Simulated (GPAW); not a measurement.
Crystal: NbB2.

```xyz
3
Lattice="3.0860 0.0000 0.0000 -1.5430 2.6726 0.0000 0.0000 0.0000 3.3060" Properties=species:S:1:pos:R:3 pbc="T T T"
Nb    0.0000    0.0000    0.0000
B     1.5430    0.8909    1.6530
B     0.0000    1.7817    1.6530
```

Base run:

```yaml
Program: GPAW 26.7.0
Functional: LDA
Potentials_or_basis: the program's PAW data sets (release 1.2.1) made for this functional
Cutoff: 650 eV
Basis: pw
k_mesh: 8 × 8 × 7
Occupations: fermi-dirac, width 0.05 eV
Spin: no spin polarisation
Hubbard_terms: Nb d U = 7 eV
```

Its results: band gap on the k mesh none (metal or under the smearing width); pressure 2.5 GPa.

Q: The run is repeated on the same cell with these changes: hubbard terms from Nb d U = 7 eV to none. What comes out?

A: Band gap on the k mesh none (metal or under the smearing width); pressure -6.6 GPa.

Caveats: the cutoff is short for stress and forces, so pressures can be off by a GPa or more; U without spin polarisation on a metal has little footing (some runs); the U is typed as a test and isn't derived for this compound (some runs).

Wall times with 3 atoms in the input: LDA single point, 14 s; LDA+U single point, 22 s. They ran on one thread of Arm Neoverse V1. Each time covers all that its run computed. The hosts were shared with other jobs.
